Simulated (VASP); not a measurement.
# SnSb in VASP: further runs

SnSb is run at these levels: r2SCAN; tasks: single point.

All numbers are computed with VASP 6.6.1; they aren't measurements. Logs are shortened: lines on timing, memory, paths and dates and some standing lists are left out, and cuts for length are marked.

## Step 1: The cell of the first run

The typed cell holds 2 atoms: a = 4.337 Å, b = 4.337 Å, c = 4.337 Å, α = 60.00°, β = 60.00°, γ = 60.01°.

## Step 2: Single point, r2SCAN

Contents of POSCAR:

```
SnSb
1.0
   -0.0002069468      3.0666778351      3.0666476921
    3.0669232237     -0.0001247622      3.0665655075
    3.0668214136      3.0664938404     -0.0000229520
Sn Sb
1 1
Direct
   -0.0447965362      0.0143339724      0.0443805988
    0.4551979062      0.5143350676      0.5443858212
```

Contents of INCAR.step1:

```
SYSTEM = SnSb
PREC = Accurate
ENCUT = 520
ISMEAR = -1
SIGMA = 0.05
LREAL = .False.
LASPH = .True.
NELM = 100
NBANDS = 16
GGA = PE
ALGO = Normal
EDIFF = 1E-4
LWAVE = .True.
LCHARG = .False.
```

Contents of INCAR.step2:

```
SYSTEM = SnSb
PREC = Accurate
ENCUT = 520
EDIFF = 1E-7
ISMEAR = -1
SIGMA = 0.05
LREAL = .False.
LASPH = .True.
NELM = 100
ALGO = Normal
ISIF = 2
LWAVE = .False.
LCHARG = .True.
METAGGA = R2SCAN
LMIXTAU = .True.
LELF = .True.
LVHAR = .True.
NBANDS = 16
ISTART = 1
```

Contents of KPOINTS:

```
Automatic mesh
0
Gamma
  6 6 6
  0 0 0
```

Potentials or basis: VASP PAW PBE potentials, release 64 (Sn_d, Sb).

Command:

```console
cat potpaw_PBE.64/Sn_d/POTCAR potpaw_PBE.64/Sb/POTCAR > POTCAR
cp INCAR.step1 INCAR
mpirun -np 1 vasp_std > vasp.out
cp INCAR.step2 INCAR
mpirun -np 1 vasp_std > vasp.out
```

OUTCAR:

```text
SYSTEM = SnSb
   PREC = Accurate
   ENCUT = 520
   EDIFF = 1E-7
   ISMEAR = -1
   LREAL = .False.
   LASPH = .True.
   NELM = 100
   ISIF = 2
   METAGGA = R2SCAN
   ISTART = 1

 ion  position               nearest neighbor table
   1  0.955  0.014  0.044-   2 3.07   2 3.07   2 3.07   2 3.07   2 3.07   2 3.07
   2  0.455  0.514  0.544-   1 3.07   1 3.07   1 3.07   1 3.07   1 3.07   1 3.07

  LATTYP: Found a base centered monoclinic cell.
 ALAT       =    13.7142084312
 B/A-ratio  =     0.4472176563
 C/A-ratio  =     0.3162347164
 COS(beta)  =    -0.9486703679

  Lattice vectors:

 A1 = (  -3.0667196035,  -6.1331124430,   3.0666114115)
 A2 = (  -3.0666144668,  -6.1331716755,  -3.0666247401)
 A3 = (   3.0668214136,   3.0664938404,  -0.0000229520)

Analysis of symmetry for initial positions (statically):
=====================================================================
 Subroutine PRICEL returns:
 Original cell was already a primitive cell.

 Routine SETGRP: Setting up the symmetry group for a
 base centered monoclinic supercell.

 Subroutine GETGRP returns: Found  2 space group operations
 (whereof  1 operations were pure point group operations)
 out of a pool of  4 trial point group operations.

The static configuration has the point symmetry C_1 .
 The point group associated with its full space group is C_1h.

Analysis of symmetry for dynamics (positions and initial velocities):
=====================================================================
 Subroutine PRICEL returns:
 Original cell was already a primitive cell.

 Routine SETGRP: Setting up the symmetry group for a
 base centered monoclinic supercell.

 Subroutine GETGRP returns: Found  2 space group operations
 (whereof  1 operations were pure point group operations)
 out of a pool of  4 trial point group operations.

The dynamic configuration has the point symmetry C_1 .
 The point group associated with its full space group is C_1h.

 Subroutine INISYM returns: Found  2 space group operations
 (whereof  1 operations are pure point group operations),
 and found     1 'primitive' translations

----------------------------------------------------------------------------------------

                                     Primitive cell
[... 85 lines left out ...]
   ISPIN  =      1    spin polarized calculation?
   LNONCOLLINEAR =      F non collinear calculations
   LSORBIT =      F    spin-orbit coupling
   LASPH  =      T    aspherical Exc in radial PAW
   ENCUT  =  520.0 eV  38.22 Ry    6.18 a.u.   8.06  8.06  8.06*2*pi/ulx,y,z
   NELM   =    100;   NELMIN=  2; NELMDL=  0     # of ELM steps
   EDIFF  = 0.1E-06   stopping-criterion for ELM
   LREAL  =      F    real-space projection
   EDIFFG = 0.1E-05   stopping-criterion for IOM
   NSW    =      0    number of steps for IOM
   IBRION =     -1    ionic relax: 0-MD 1-quasi-New 2-CG
   NFREE  =      0    steps in history (QN), initial steepest desc. (CG)
   ISIF   =      2    stress and relaxation
   ISYM   =      2    0-nonsym 1-usesym 2-fastsym
   POTIM  = 0.5000    time-step for ionic-motion
   TEBEG  =    0.0;   TEEND  =   0.0 temperature during run
   PSTRESS=    0.0 pullay stress
   NELECT =      19.0000    total number of electrons
   NUPDOWN=      -1.0000    fix difference up-down
   EMIN   =  10.00;   EMAX   =-10.00  energy-range for DOS
   EFERMI =   0.00;   METHOD = LEGACY
   ISMEAR =    -1;   SIGMA  =   0.05  broadening in eV -4-tet -1-fermi 0-gaus
   EFERMI_NEDOS =   21; number of points for ismear=-14 and -15
   IALGO  =     38    algorithm
   IMIX   =      4    mixing-type and parameters
     AMIX     =   0.40;   BMIX     =  1.00
     AMIX_MAG =   1.60;   BMIX_MAG =  1.00
  volume/ion in A,a.u.               =      28.84       194.64
  Fermi-wavevector in a.u.,A,eV,Ry     =   1.130589  2.136503 17.391391  1.278231
  Thomas-Fermi vector in A             =   2.267286
   LORBIT       =      0    0 simple, 1 ext, 2 COOP (PROOUT), +10 PAW based schemes
   METAGGA = R2SCAN    functional components
   LHFCALC =     F    Hartree Fock is set to
   AEXX    =    0.0000 exact exchange contribution
   IVDW    =     0    specifies the selected vdW correction
   LEPSILON=     F    determine dielectric tensor
   LRPA    =     F    only Hartree local field effects (RPA)
 non-spin polarized calculation
  energy-cutoff  :      520.00
  volume of cell :       57.69
 maximum number of plane-waves:      1588
   NGX = 17   NGY = 17   NGZ = 17

 number of electron      18.9999988 magnetization

 Free energy of the ion-electron system (eV)
  ---------------------------------------------------
  ext. energy  EPLUGINS =         0.00000000
  ---------------------------------------------------
  free energy    TOTEN  =       -50.40274678 eV

  energy without entropy =      -50.39280708  energy(sigma->0) =      -50.39777693

 E-fermi :   7.0131     XC(G=0): -10.4986

 val. band max:        6.9871157841   @ k =  -0.1667   0.3333   0.1667
 cond. band min:       7.1844950754   @ k =   0.1667   0.1667   0.3333
 fundamental gap:      0.1973792913
 Fermi energy:         7.0131409857

 k-point     1 :       0.0000    0.0000    0.0000
  band No.  band energies     occupation
      1     -14.9238      2.00000
      2     -14.9238      2.00000
      3     -14.9017      2.00000
      4     -14.9016      2.00000
      5     -14.9014      2.00000
      6      -5.0569      2.00000
[... 433 lines left out ...]
      3     -14.9025      2.00000
      4     -14.8942      2.00000
      5     -14.8932      2.00000
      6      -3.8811      2.00000
[... 8 lines left out ...]
     15      16.1243      0.00000
     16      16.2724      0.00000

 [... further k-points ...]

------------------------ aborting loop because EDIFF is reached ----------------------------------------

  FORCE on cell =-STRESS in cart. coord.  units (eV):
  Direction    XX          YY          ZZ          XY          YZ          ZX
  --------------------------------------------------------------------------------------
  -------------------------------------------------------------------------------------
  Total       -0.0019802      0.0017823      0.0020330      0.0006858      0.0000000      0.0000000
  in kB       -0.0550001      0.0495024      0.0564667      0.0190485      0.0000007      0.0000002
  external PRESSURE =       0.0169897 kB  Pullay stress =       0.0000000 kB

 VOLUME and BASIS-vectors are now :
 -----------------------------------------------------------------------------
  energy-cutoff  :      520.00
  volume of cell :       57.69
      direct lattice vectors                 reciprocal lattice vectors
    -0.000206947  3.066677835  3.066647692    -0.163016044  0.163034678  0.163041693
     3.066923224 -0.000124762  3.066565508     0.163021633 -0.163037827  0.163050431
     3.066821414  3.066493840 -0.000022952     0.163032458  0.163054241 -0.163044842

 POSITION                                       TOTAL-FORCE (eV/Angst)
 -----------------------------------------------------------------------------------
      0.17987      3.06539      2.97323        -0.000190     -0.000009      0.000000
      3.24687      3.06524      2.97316         0.000190      0.000009     -0.000000
 -----------------------------------------------------------------------------------
    total drift:                               -0.000383     -0.000088      0.001361

  FREE ENERGIE OF THE ION-ELECTRON SYSTEM (eV)
  ---------------------------------------------------
  free  energy   TOTEN  =       -50.4027467769 eV

  energy  without entropy=      -50.3928070823  energy(sigma->0) =      -50.39777693
```

OSZICAR.step1:

```text
N       E                     dE             d eps       ncg     rms          rms(c)
DAV:   1     0.113548545551E+03    0.11355E+03   -0.84594E+03  2176   0.142E+03
DAV:   2     0.813316910078E+00   -0.11274E+03   -0.11037E+03  2464   0.342E+02
DAV:   3    -0.776320689584E+01   -0.85765E+01   -0.85291E+01  2760   0.829E+01
DAV:   4    -0.797549939069E+01   -0.21229E+00   -0.21226E+00  2584   0.141E+01
DAV:   5    -0.798440890554E+01   -0.89095E-02   -0.89094E-02  3152   0.269E+00    0.263E+00
DAV:   6    -0.797414133331E+01    0.10268E-01   -0.32715E-02  2952   0.214E+00    0.155E+00
DAV:   7    -0.797643897292E+01   -0.22976E-02   -0.14389E-02  2936   0.124E+00    0.313E-01
DAV:   8    -0.797670138289E+01   -0.26241E-03   -0.18400E-03  2816   0.474E-01    0.571E-02
DAV:   9    -0.797674563612E+01   -0.44253E-04   -0.11043E-04  2216   0.900E-02
   1 F= -.79767456E+01 E0= -.79718963E+01  d E =-.969858E-02
```

Wall time 2.2 min (1 thread of Intel Xeon Platinum 8488C (Sapphire Rapids), shared host); peak memory 0.22 GiB.

Results:

* Free energy: -50.4027 eV
* Pressure: 0.0 GPa
* Band gap on the k mesh: zero (an odd number of electrons rules out a gap without spin polarisation)

Levels at points of the mesh, in eV from the Fermi level:
| k point | band 8 | band 9 | band 10 | band 11 | band 12 | band 13 |
| --- | --- | --- | --- | --- | --- | --- |
| (0.00, 0.00, 0.00) | -0.74 | -0.74 | -0.74 | 5.02 | 5.02 | 5.02 |
| (0.50, 0.00, 0.00) | -0.07 | -0.07 | 1.13 | 1.13 | 1.75 | 2.05 |
| (0.50, 0.50, 0.00) | -5.20 | -2.91 | -2.91 | 3.05 | 7.41 | 7.41 |
| (0.00, 0.00, 0.50) | -0.07 | -0.07 | 1.13 | 1.13 | 1.75 | 2.05 |
| (0.50, 0.00, 0.50) | -5.20 | -2.91 | -2.91 | 3.05 | 7.41 | 7.42 |
| (0.00, 0.50, 0.50) | -5.20 | -2.91 | -2.91 | 3.05 | 7.41 | 7.41 |

Caveat: the PAW data sets were made with another functional, which shifts forces and pressure a little; spin-orbit coupling is left out, which moves the levels of the heavy elements.

## Step 3: Single point, r2SCAN

Contents of POSCAR:

```
SnSb
1.0
   -0.0002091882      3.0663725864      3.0663399606
    3.0666458691     -0.0001267171      3.0662574894
    3.0665426567      3.0661869029     -0.0000235047
Sn Sb
1 1
Direct
   -0.0447960755      0.0143327849      0.0443799498
    0.4551974455      0.5143362551      0.5443864702
```

Contents of INCAR.step1:

```
PREC = Accurate
ENCUT = 520
ISMEAR = -1
SIGMA = 0.05
LREAL = False
LASPH = True
NELM = 100
NBANDS = 16
GGA = PE
ALGO = Normal
EDIFF = 1E-4
LWAVE = True
LCHARG = False
```

Contents of INCAR.step2:

```
PREC = Accurate
ENCUT = 520
EDIFF = 1E-6
ISMEAR = -1
SIGMA = 0.05
LREAL = False
LASPH = True
NELM = 100
ALGO = Normal
ISIF = 2
LWAVE = False
LCHARG = True
METAGGA = R2SCAN
LMIXTAU = True
LELF = True
LVHAR = True
NBANDS = 16
ISTART = 1
```

Contents of KPOINTS:

```
regular mesh
0
Gamma
  6 6 6
```

Potentials or basis: VASP PAW PBE potentials, release 64 (Sn_d, Sb).

Command:

```console
cat potpaw_PBE.64/Sn_d/POTCAR potpaw_PBE.64/Sb/POTCAR > POTCAR
cp INCAR.step1 INCAR
mpirun -np 1 vasp_std > vasp.out
cp INCAR.step2 INCAR
mpirun -np 1 vasp_std > vasp.out
```

OUTCAR:

```text
PREC = Accurate
   ENCUT = 520
   EDIFF = 1E-6
   ISMEAR = -1
   LREAL = False
   LASPH = True
   NELM = 100
   ISIF = 2
   METAGGA = R2SCAN
   ISTART = 1

 ion  position               nearest neighbor table
   1  0.955  0.014  0.044-   2 3.07   2 3.07   2 3.07   2 3.07   2 3.07   2 3.07
   2  0.455  0.514  0.544-   1 3.07   1 3.07   1 3.07   1 3.07   1 3.07   1 3.07

  LATTYP: Found a base centered monoclinic cell.
 ALAT       =    13.7128626006
 B/A-ratio  =     0.4472166851
 C/A-ratio  =     0.3162355514
 COS(beta)  =    -0.9486699633

  Lattice vectors:

 A1 = (  -3.0664394443,  -6.1325005229,   3.0663044988)
 A2 = (  -3.0663334685,  -6.1325594893,  -3.0663164559)
 A3 = (   3.0665426567,   3.0661869029,  -0.0000235047)

Analysis of symmetry for initial positions (statically):
=====================================================================
 Subroutine PRICEL returns:
 Original cell was already a primitive cell.

 Routine SETGRP: Setting up the symmetry group for a
 base centered monoclinic supercell.

[... 163 lines left out ...]
  free energy    TOTEN  =       -50.40274584 eV

  energy without entropy =      -50.39280721  energy(sigma->0) =      -50.39777652

 E-fermi :   7.0167     XC(G=0): -10.4999

 val. band max:        6.9908228648   @ k =  -0.1667   0.3333   0.1667
 cond. band min:       7.1879804404   @ k =   0.1667   0.1667   0.3333
 fundamental gap:      0.1971575756
 Fermi energy:         7.0167316482

 k-point     1 :       0.0000    0.0000    0.0000
  band No.  band energies     occupation
      1     -14.9204      2.00000
      2     -14.9204      2.00000
      3     -14.8983      2.00000
      4     -14.8981      2.00000
      5     -14.8979      2.00000
      6      -5.0555      2.00000
[... 433 lines left out ...]
      3     -14.8991      2.00000
      4     -14.8908      2.00000
      5     -14.8898      2.00000
      6      -3.8793      2.00000
[... 8 lines left out ...]
     15      16.1285      0.00000
     16      16.2765      0.00000

 [... further k-points ...]

------------------------ aborting loop because EDIFF is reached ----------------------------------------

  FORCE on cell =-STRESS in cart. coord.  units (eV):
  Direction    XX          YY          ZZ          XY          YZ          ZX
  --------------------------------------------------------------------------------------
  -------------------------------------------------------------------------------------
  Total        0.0065050      0.0105974      0.0108812      0.0007048      0.0000002     -0.0000003
  in kB        0.1807245      0.2944240      0.3023081      0.0195798      0.0000054     -0.0000082
  external PRESSURE =       0.2591522 kB  Pullay stress =       0.0000000 kB

 VOLUME and BASIS-vectors are now :
 -----------------------------------------------------------------------------
  energy-cutoff  :      520.00
  volume of cell :       57.67
      direct lattice vectors                 reciprocal lattice vectors
    -0.000209188  3.066372586  3.066339961    -0.163030645  0.163050810  0.163058033
     3.066645869 -0.000126717  3.066257489     0.163036279 -0.163053946  0.163066803
     3.066542657  3.066186903 -0.000023505     0.163047255  0.163070556 -0.163061168

 POSITION                                       TOTAL-FORCE (eV/Angst)
 -----------------------------------------------------------------------------------
      0.17985      3.06509      2.97293        -0.000166     -0.000014      0.000000
      3.24658      3.06493      2.97286         0.000166      0.000014     -0.000000
 -----------------------------------------------------------------------------------
    total drift:                               -0.000412     -0.000078      0.000919

  FREE ENERGIE OF THE ION-ELECTRON SYSTEM (eV)
  ---------------------------------------------------
  free  energy   TOTEN  =       -50.4027458413 eV

  energy  without entropy=      -50.3928072064  energy(sigma->0) =      -50.39777652
```

Run time: 98 s. Hardware: 1 thread of Intel Xeon Platinum 8259CL at 2.50GHz (Skylake/Cascade Lake), shared host; peak memory 0.23 GiB.

What came out:

- Free energy: -50.4027 eV
- Pressure: 0.0 GPa
- Band gap on the k mesh: zero (an odd number of electrons rules out a gap without spin polarisation)

Caveat: the PAW data sets were made with another functional, which shifts forces and pressure a little; spin-orbit coupling is left out, which moves the levels of the heavy elements.

The gap in the log of VASP goes by the Fermi energy; the results here count the filled bands.